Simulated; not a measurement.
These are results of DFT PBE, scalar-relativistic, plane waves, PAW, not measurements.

Plane waves to 420 eV, a k mesh through Γ of 12×12×12 on the computed 4-atom cell and Gaussian smearing (0.10 eV); no spin polarisation.

Structure with the computed forces (eV/Å) in the last three columns:

```xyz
4
Lattice="1.8519 -4.7015 0.0000 1.8519 4.7015 0.0000 0.0000 0.0000 3.8458" Properties=species:S:1:pos:R:3:forces:R:3 pbc="T T T" pressure_GPa=19.03
Zr    1.8519    1.0614    2.8843    0.0000    4.7710    0.0000
Zr    1.8519   -1.0614    0.9614    0.0000   -4.7710    0.0000
Si    1.8519    3.8387    2.8843    0.0000   -0.6080    0.0000
Si    1.8519   -3.8387    0.9614    0.0000    0.6080    0.0000
```

Stress tensor (GPa, compression positive):

```
20.76  0.00  0.00
 0.00 25.61  0.00
 0.00  0.00 10.72
```

Run time: the PBE single point behind this (4 atoms in its input) needed 15 s on one thread (processor not recorded). The program was a development build.
